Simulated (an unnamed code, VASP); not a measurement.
# TlCl: VASP beside the unnamed code

```
Tl Cl
1.0
     3.60396    0.00000    0.00000
     0.00000    3.83400    0.00000
     0.00000    0.00000    3.83400
Tl Cl
1 1
Direct
  0.00000 0.00000 0.00000
  0.50000 0.50000 0.50000
```

Change from the starting cell: strain -0.0600 x Voigt [1, 0, 0, 0, 0, 0], atoms carried along.

Alike in both runs: task single point; functional PBE; dispersion D3(BJ); k mesh 8 × 8 × 8; occupations gaussian, width 0.05 eV; no spin polarisation.

|  | VASP | unnamed code |
| --- | --- | --- |
| version | VASP 6.6.1 | unnamed code |
| potentials or method | VASP PAW PBE potentials, release 64 (Tl_d, Cl) | scalar-relativistic, plane waves, PAW |
| plane-wave cutoff (eV) | 520 | 420 |
| valence electrons in the cell | 20 | 20 |

|  | VASP | unnamed code | unnamed code less VASP |
| --- | --- | --- | --- |
| gap on the k mesh at the Fermi level (eV) | 1.63 | 1.62 | -0.007 |
| least direct gap on the mesh (eV) | 1.71 | 1.71 | -0.008 |
| pressure (GPa) | 1.7 | 1.7 | +0.08 |
| largest component of the traceless stress (GPa) | 1.20 | 1.20 | -0.002 |

With one functional, cell and mesh, what is left measures potentials, basis and numerics.

Caveats: spin-orbit coupling is left out, which as a rule narrows the gap of such compounds by several tenths of an eV. A k mesh can miss the band edges.
